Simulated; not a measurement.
CsGeBr3 (R3m) from a database of computed structures, relaxed with r2SCAN, was run under altered settings. All numbers are computed, without spin polarisation but where a row says otherwise.

```
Cs Ge Br
1.0
     4.09695   -3.97862    0.00848
     4.09695    3.97862    0.00848
    -0.24534    0.00000    5.70563
Cs Ge Br
1 1 3
Direct
  0.89464 0.89464 0.60393
  0.36836 0.36836 0.13022
  0.39872 0.39872 0.57320
  0.39870 0.92538 0.09987
  0.92538 0.39870 0.09987
```

The base run's other keys:
```yaml
kpoints:
  mp_grid: { grid: [2, 2, 2] }
hamiltonian:
  xc: hse06
scf:
  occupations: { method: fixed }
  n_extra_bands: 5
```

It takes 17 iterations with 3635 plane waves at 420 eV and 6 k points, and leaves a mean stress of +1.31 GPa. The gap over this mesh is 2.123 eV. It ran on 4 threads of Intel(R) Xeon(R) 6975P-C (Granite Rapids), on a shared host.

Outcomes, with energy and stress as changes against the base:

| setting | outcome | ΔF (meV/atom) | Δ mean stress (GPa) | gap on the mesh (eV) | iterations | wall time |
| --- | --- | --- | --- | --- | --- | --- |
| PBE hybrid, exx coeff 0.5, unscreened | converged | – | -0.7 | 4.400 | 21 | 12 s |
| scf.occupations: gaussian 0.2 | converged | 0.0 | 0.0 | 2.123 | 17 | 11 s |

A dash marks a value that wasn't obtained or can't be compared. Stress is positive in compression. The base took 10 s. The base's mesh is coarse for a hybrid, so its own values aren't converged.

- PBE hybrid, exx coeff 0.5, unscreened. That is 50 % exact exchange, at all ranges, against HSE06's 25 % screened at 0.208 1/Å. The mean stress moves by -0.7 GPa and the gap on the mesh by +2.277 eV (to 4.400). Totals of different functionals aren't comparable.

Within 1 meV an atom, 0.1 GPa and 0.005 eV of the base stay: scf.occupations: gaussian 0.2.

Spin-orbit coupling is left out.

The stress of a hybrid is loosely converged in these runs.

The meshes of the hybrids are coarse, so their gaps aren't converged to the digits shown.
